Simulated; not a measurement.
input.yaml for AgI

```yaml
crystal:
  lattice:
    - [4.2978044642, 0.0, 0.0]
    - [0.0, 4.2978044642, 0.0]
    - [0.0, 0.0, 6.3874206932]
  atoms:
    - { symbol: Ag, position: [0.0, 0.0, 0.0] }
    - { symbol: Ag, position: [0.5, 0.5, 0.0] }
    - { symbol: I, position: [0.0, 0.5, 0.72081676] }
    - { symbol: I, position: [0.5, 0.0, 0.27918324] }
basis:
  ecutwfc: 420
kpoints:
  mp_grid: { grid: [2, 2, 1] }
  band_path: { path: [[0, 0, 0], [0.5, 0, 0], [0.5, 0.5, 0.5]], npoints: 8 }
hamiltonian:
  xc: lda
scf:
  occupations: { method: fermi_dirac, width: "0.01 Ry" }
  n_extra_bands: 20
  eigensolver: { kind: davidson }
  max_iter: 82
output:
  forces: true
  stress: true
  eigenvalues: true
```

Command:

```bash
dft run input.yaml --threads 1 --pin off --max-ram 1331MiB --backend cpu --events-out ev --progress --plain --runs-dir out
```

From the log (HF is the Harris–Foulkes energy, dr2 the density residual in eV):

```text
scf.n_extra_bands = 20 over 36 filled bands (N_el = 72.0): the run solves 56 bands
Pseudopotential: Ag, paw, valence charge 19, recommended cutoff 420 eV (normal)
Pseudopotential: I, paw, valence charge 17, recommended cutoff 420 eV (normal)
Crystal: 4 atoms, lattice volume = 117.983 Å³
Basis set: ecut = 420 eV, 2285 PW (Γ)
Bands: 56, of which v1, the nominal top of the filled ones, is band 36 counted from 1 (35 counted from 0)
Symmetry: 16 space group operations
Space group: P4/nmm (ITA 129), of the structure as read, at distance tolerance 4.9e-5 Å
k-points: 3 of 4
PAW frozen core: Ag, regenerated for the run's functional, and the local potential with it (the file was generated under x = pbe(κ = 0.804, μ = 0.2195), c = pbe(β = 0.0667))
PAW frozen core: I, regenerated for the run's functional, and the local potential with it (the file was generated under x = pbe(κ = 0.804, μ = 0.2195), c = pbe(β = 0.0667))
Initial density: superposition of atomic densities, corrected by the library's trained network
SCF iter   1: HF=-29628.210165 eV  Δρ=9.34e-3  dr2=1.05e-1
SCF iter   2: HF=-29628.184457 eV  Δρ=3.32e-3  dr2=6.23e-3
SCF iter   3: HF=-29628.182803 eV  Δρ=1.59e-3  dr2=1.79e-3
SCF iter   4: HF=-29628.182420 eV  Δρ=6.27e-4  dr2=2.56e-4
SCF iter   5: HF=-29628.182359 eV  Δρ=1.09e-4  dr2=1.55e-5
SCF iter   6: HF=-29628.182361 eV  Δρ=1.71e-5  dr2=4.45e-7
SCF iter   7: F=-29628.182361 eV  HF=-29628.182361 eV  Δρ=4.27e-6  dr2=1.94e-8
SCF 1 converged in 7 iterations: F = -29628.182361 eV  dr2 = 1.94e-8
  Residual-converged pass: ⟨swp⟩=3.0  max |occ|·‖R‖ = 5.9e-6 eV (tolerance 6.7e-6 eV) dr2=2.03e-8  dr2_onsite=2.78e-9  max |Δocc| = 1.8e-12
SCF converged after 7 iterations
Free energy (F): -29628.182361 eV
E sigma→0 (E₀):  -29628.175100 eV
Entropy (-TS):   -0.014521 eV (-3.630 meV/atom)
Fermi energy:    9.267052 eV
--- Forces (eV/Å), atoms counted from 1 ---
  atom   1  Ag    -0.00000000    -0.00000000     0.00000000
  atom   2  Ag    -0.00000000     0.00000000    -0.00000000
  atom   3  I     -0.00000000    -0.00000000    -0.70599666
  atom   4  I     -0.00000000    -0.00000000     0.70599666
--- Stress (GPa, compression-positive) ---
        1.397568       0.000000       0.000000
        0.000000       1.397568       0.000000
        0.000000       0.000000       2.258781
  P = ⅓ Tr σ = 1.6846 GPa (16.846 kbar)
```

These settings were drawn at random to show what each does; none of the numbers is a converged property of the crystal.

Wall-clock times with 4 atoms in the input: PBE single point, 7 s; LDA single point, 7.9 s. They ran on one thread (processor not recorded). Each time covers all that its run computed. The program was a development build.
